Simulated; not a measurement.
## Si: Ge on a Si site

Computed with DFT PBE, scalar-relativistic, plane waves, PAW. Run with 420 eV cutoff, 2×2×2 k-mesh, shifted by half a step, Gaussian smearing of 0.02 eV, collinear spin in charge +1, -1 alone.

Host crystal, relaxed:

```
Si
1.0
     3.85128    0.00000    0.00000
    -1.92564    3.33531    0.00000
     0.00000    0.00000    6.36502
Si
4
Cartesian
  0.0000 2.2235 0.4006
  1.9256 1.1118 3.5831
  0.0000 2.2235 2.7820
  1.9256 1.1118 5.9645
```

Supercell of 36 atoms, rows in host cell vectors: 1 2 1; -2 -1 1; 1 -1 1. Atoms relax at the host's cell from a start displaced at random by 0.05 Å near the defect, so other minima may exist. The cell is small, so energies carry finite-size errors of tenths of an eV. The host's Kohn–Sham gap is 0.45 eV. Atoms are taken from and returned to the elements' standard states. Charged cells are corrected for image charges with the computed static dielectric tensor (mean 13.0) and aligned with the host's potential at far atoms (alignment terms reach 0.16 eV). No band-filling term is added, and the Fermi level counts from the host's valence band top.

Starting moments were lost in some runs.

Defect: Ge on a Si site at (0.333, 0.667, 0.063) of the host cell.

(1) What is the formation energy of the neutral defect?

(2) Does the neutral defect carry a moment, and how do its surroundings relax?

(3) Charges +1, 0, -1 were computed. Which is stable where in the gap?

Results:

(1) 0.07 eV.

(2) The neutral run had no spin polarisation, so a moment wasn't tested. The nearest neighbours before are 3 Si at 2.36 Å, 1 Si at 2.38 Å; after relaxation the atoms near the site are 3 Si at 2.40 Å, 1 Si at 2.42 Å; the largest move is 0.04 Å.

(3) Among the charges computed the stable one is 0 at the valence band top and stays so across the gap. In charge +1, -1 the extra carrier would gain by moving to a band edge of the host, so it isn't bound in the gap. In charge +1, -1 the cell has partly filled bands: a level of the defect may be part filled, the carrier may sit in the host's bands, or levels may cross between the k points, so transitions that involve it are doubtful. Levels between neighbouring charges: (+1/0) -0.37 eV, (0/-1) 0.74 eV.

Cost: 6 of the runs behind this (inputs of 2 to 36 atoms) needed 1.4 s to 3.9 min of wall time each (median 53 s), on 1 to 4 threads of AMD EPYC 7R43 (Zen 3), where recorded. Of these: PBE single point, 6.1 s on 4 threads; PBE relaxation (3 runs), 1.7 to 3.9 min each on 4 threads. Launch command of the longest: `dft run input.yaml --threads 4 --pin off --max-ram 10240MiB --backend cpu --events-out ev --progress --plain --runs-dir out`. This isn't a like-for-like benchmark. Some machines were shared, so the times are rough. The program was a development build.
